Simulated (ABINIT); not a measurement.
Runs of ABINIT 10.8.3 (patched build) on TiAs. The structure is hexagonal, space group P6_3/mmc (No. 194). The conventional cell has a = 3.680 Å, b = 3.680 Å, c = 6.024 Å, α = 90.00°, β = 90.00°, γ = 120.00°. As (site symmetry -6m2) has 6 Ti at 2.60 Å as nearest neighbours. Ti (site symmetry -3m) is surrounded by 6 As at 2.60 Å. The cell is a database's computed one.

```tsv
task	level	potentials or basis	cell	cutoff (eV)	cell freedom (optcell)	optimiser (ionmov)	cutoff smearing ecutsm (Ha)	force stop (Ha/bohr)	gap on the mesh (eV)	pressure (GPa)	relaxed volume (Å³/atom)
single point	PBEsol	PseudoDojo NC SR PBEsol v0.4.1 standard	as given	1034	-	-	-	-	none	(a)	-
relaxation of cell and atoms	LDA	PseudoDojo NC SR LDA v0.4.1 standard	relaxed	1143	2	2	0.5	2e-05	none	0.0	16.65
relaxation of cell and atoms	PBEsol	PseudoDojo NC SR PBEsol v0.4.1 standard	relaxed	1143	2	2	0.5	2e-05	none	0.0	17.10
single point	LDA	PseudoDojo NC SR LDA v0.4.1 standard	as given	1088	-	-	-	-	none	-7.0	-
single point	LDA	PseudoDojo NC SR LDA v0.4.1 standard	cell relaxed	1143	-	-	-	-	none	0.0	-
```

Alike in all rows: no spin polarisation; k mesh 6 × 6 × 4; smearing fermi-dirac 0.05 eV.

Task: Estimate the missing entries.

Result: (a) -4.8.

A k mesh can miss the band edges, and the runs leave out spin-orbit coupling on As.

A gap of «none» marks a metal or a gap under the smearing width.

Wall times with 4 atoms in the input: PBEsol single point, 1.7 min on 4 MPI ranks; LDA single point (2 runs), 1.8 to 5.5 min each on 1 to 4 threads or MPI ranks; PBEsol cell relaxation, 7.7 min on 4 MPI ranks; LDA cell relaxation, 13 min on 4 MPI ranks. They ran on various Arm Neoverse and Intel Xeon processors. This isn't a like-for-like benchmark. The hosts were shared, so the times are rough.
